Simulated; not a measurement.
# Notes on LuBi2IO4

```
Bi I O Lu
1.0
     3.90671    0.00000    0.00000
     0.00000    3.90671    0.00000
     0.00000    0.00000    9.63133
Bi I O Lu
2 1 4 1
Direct
  0.50000 0.50000 0.74280
  0.50000 0.50000 0.25720
  0.00000 0.00000 0.50000
  0.50000 0.00000 0.86000
  0.00000 0.50000 0.86000
  0.50000 0.00000 0.14000
  0.00000 0.50000 0.14000
  0.00000 0.00000 0.00000
```

The numbers come from plane-wave PAW DFT: PBE, no spin polarisation, 420 eV, 7×7×3 Γ-centred k points, fermi-dirac occupations (width 0.1 eV). Nothing was relaxed.

Q: Is there a gap, and of what kind?

A: The gap is 1.53 eV, indirect (the least direct gap found is 1.91 eV).

Q: What is the formation energy?

A: -1.87 eV an atom against the elements' usual phases (free molecules for gases, crystals otherwise, with no correction for O₂ or N₂), so it is bound against them; other compounds may still compete. Relaxing would lower it.

Q: What does the stress say?

A: The pressure is 0.6 GPa (compression positive), so with the atoms held at these fractions the cell would first expand.

Q: Which atom feels the largest force, and which way?

A: The largest is on Bi1 (and as large on other atoms): 0.18 eV/Å, components (0.00, 0.00, 0.18). It makes 60° with the line to a nearest neighbour, O4 at 2.26 Å.

Origin: a database entry at a rescaled volume. Caveats: no spin-orbit coupling, which can shift this gap by tenths of an eV.

The run behind this (8 atoms in its input) took 76 s on one thread (processor not recorded). The program was a development build.
